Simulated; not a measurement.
Theory: DFT PBE, scalar-relativistic, plane waves, PAW. All cells share a 420 eV cutoff and Γ-centred k meshes spaced at most about 0.3 Å⁻¹ (about 0.25 or finer for metals, 2π included). No spin polarisation in the final relaxations.

Temperature and zero-point effects are left out.

Two relaxed structures of BiSe:

A.

Space group Pm-3m (No. 221). a = 3.713 Å, b = 3.713 Å, c = 3.713 Å, α = 90.00°, β = 90.00°, γ = 90.00°
```csv
atom,site,symmetry,x,y,z
Bi,1b,m-3m,0.5000,0.5000,0.5000
Se,1a,m-3m,0.0000,0.0000,0.0000
```

B.

Space group Fm-3m (No. 225). a = 6.162 Å, b = 6.162 Å, c = 6.162 Å, α = 90.00°, β = 90.00°, γ = 90.00°
| atom | site | symmetry | x | y | z |
| --- | --- | --- | --- | --- | --- |
| Bi | 4a | m-3m | 0.0000 | 0.0000 | 0.0000 |
| Se | 4b | m-3m | 0.5000 | 0.0000 | 0.0000 |

Question: Which would you expect to be lower, and how large is the difference?

Answer: B is lower, by 110 meV/atom. A has the caesium chloride type, space group Pm-3m (No. 221), 25.6 Å³/atom and no gap on its mesh; B has the rock salt type, space group Fm-3m (No. 225), 29.2 Å³/atom and no gap. Counting Se atoms around Bi (those within 1.25 times the shortest such distance or 1.15 times the sum of covalent radii; the shortest distance is added where it is long for a bond), A has Bi 8 from 3.2 Å and B has Bi 6. The lower one is the more open, so pressure narrows the difference. Origin: A was invented; B is a cell as deposited in COD, relaxed.

Spin–orbit coupling, which can matter for Bi, is left out. In Pm-3m, Fm-3m an odd number of electrons in the primitive cell allows no gap without spin; a larger cell or a magnetic state could open one. A magnetic state wasn't ruled out in cells without spin, among them Pm-3m, Fm-3m. Cells relaxed within their symmetry can be saddle points; a later kick test found a lower structure for BiSe Pm-3m.

Rock salt is favoured over the caesium chloride type by 110 meV/atom, even though it has fewer Bi–Se contacts and a larger volume per atom. The likely reason is directional p bonding. Six octahedral neighbours lie along the axes of the Bi 6p and Se 4p orbitals and allow strong σ overlap at short distances, whereas the eight neighbours in the caesium chloride type lie along the cube diagonals, where the contacts are longer and the overlap is less effective. Electrostatics alone would separate the two types only weakly, since their Madelung constants are nearly equal.

Compared with PbSe, BiSe has one more valence electron per formula unit, which in the rock salt type probably enters Bi–Se antibonding states of mainly Bi 6p character. Bi–Bi bonding offers a way to accommodate such electrons, and the known layered form of BiSe does contain bismuth bilayers between selenide blocks. The preference for rock salt therefore ranks two simple cubic arrangements and doesn't identify the ground state of the compound.

Cost: of two of the runs behind this (PBE cell relaxation; inputs of 2 atoms), the shorter took 13 s of wall time and the longer 19 s, on one thread of Intel Xeon 6975P-C (Granite Rapids). Launch command: `dft run input.yaml --threads 1 --pin off --max-ram 2560MiB --backend cpu --events-out ev --progress --plain --runs-dir out`. The hosts were shared with other jobs. The program was a development build.
